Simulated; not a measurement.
# TaSe2: properties at the relaxed cell

An exercise on one series of results from a longer session: the logs are not shown, and one member is left open.

Computed with an electronic-structure code (DFT PBE+D3(BJ), scalar-relativistic, plane waves, PAW, unless a step's input says otherwise).

2 further runs of the same task are left out: 2 set aside as unsound or not needed.

**Starting point**

It takes space group P-3m1 (No. 164, trigonal). Conventional cell: a = 3.440 Å, b = 3.440 Å, c = 6.146 Å, α = 90.00°, β = 90.00°, γ = 120.00°. Ta (site symmetry -3m) is surrounded by 6 Se at 2.59 Å. Se (site symmetry 3m) is surrounded by 3 Ta at 2.59 Å.

Structure file:

```cif
data_structure
_symmetry_space_group_name_H-M 'P-3m1'
_symmetry_Int_Tables_number 164
_cell_length_a 3.4402
_cell_length_b 3.4402
_cell_length_c 6.1460
_cell_angle_alpha 90.000
_cell_angle_beta 90.000
_cell_angle_gamma 120.000
_cell_volume 62.99
loop_
_atom_site_label
_atom_site_type_symbol
_atom_site_symmetry_multiplicity
_atom_site_Wyckoff_symbol
_atom_site_fract_x
_atom_site_fract_y
_atom_site_fract_z
_atom_site_occupancy
Ta1 Ta 1 a 0.00000 0.00000 0.00000 1
Se1 Se 2 d 0.66667 0.33333 0.72863 1
```

It goes back to an entry of the Materials Project.

This cell was relaxed beforehand with the same method: volume 21.00 Å³/atom, gap on the mesh none (metal).

The first run:

The input, input.yaml:

```yaml
crystal:
  lattice:
    - [3.4054719432, 0.0, 0.0]
    - [-1.7027359716, 2.9492252147, 0.0]
    - [0.0, 0.0, 6.0839547787]
  atoms:
    - { symbol: Ta, position: [0.0, 0.0, 0.0] }
    - { symbol: Se, position: [0.6666666667, 0.3333333333, 0.7286298011] }
    - { symbol: Se, position: [0.3333333333, 0.6666666667, 0.2713701989] }
basis:
  ecutwfc: 420
kpoints:
  mp_grid: { grid: [15, 15, 8] }
hamiltonian:
  xc: pbe
  dispersion: d3bj
scf:
  occupations: { method: gaussian, width: 0.1 }
output:
  forces: true
  stress: true
  eigenvalues: true
relax:
  adjacent_minimum: "off"
  f_tol: 0.01
  max_steps: 30
  cell: { stress_tol: 0.1, fix: [volume] }
```

Started as:

```
> dft run input.yaml --threads 1 --pin off --max-ram 2560MiB --backend cpu --events-out ev --progress --plain --runs-dir out
```

Steps of the session up to this table: The cell scaled to 0.97 of its volume; Volume × 1.03; Volume × 0.94; The cell scaled to 1.06 of its volume; The cell scaled to 0.91 of its volume; The cell scaled to 1.10 of its volume; Point at V/V0 = 0.88.

One of the session's tables, all rows but one given; the rest of the session is left out.

It belongs to the step «Energy against volume». 

```
volume (Å³/atom)  energy above the lowest point (meV/atom)  pressure (GPa)
          18.478                                      61.9            9.47
          19.108                                      31.4            6.18
          19.738                                      12.5            3.56
          20.368                                       2.7            1.51
          20.998                                       0.0           -0.01
          21.628                                         ?               ?
          22.258                                       8.7           -1.92
          23.098                                      20.6           -2.49
```

**Question.** Estimate the row for volume (Å³/atom) = 21.628.

Worked estimate for «energy above the lowest point (meV/atom)». A straight line through the neighbours (20.998, 0.0) and (22.258, 8.7) gives 0.0 + (8.7 − 0.0) × (21.628 − 20.998) / (22.258 − 20.998) = 4.3; a parabola fitted to 4 rows on both sides gives 2.6.

The run gave: energy above the lowest point (meV/atom): 2.5; pressure (GPa): -1.15. In «energy above the lowest point (meV/atom)» the line misses by +1.8 and the parabola by +0.1.

Caveats from the session: Spin polarisation is off in the runs that give these values; a magnetic solution could lie lower.

Wall times with 3 atoms in the input, where recorded: PBE+D3(BJ) cell relaxation, 23 s on one thread of AMD EPYC 7R13 (Zen 3); PBE+D3(BJ) fixed-volume relaxation (7 runs), 72 to 95 s each on one thread of Arm Neoverse V2. Each time covers all that its run computed. The hosts were shared with other jobs. The program was a development build.
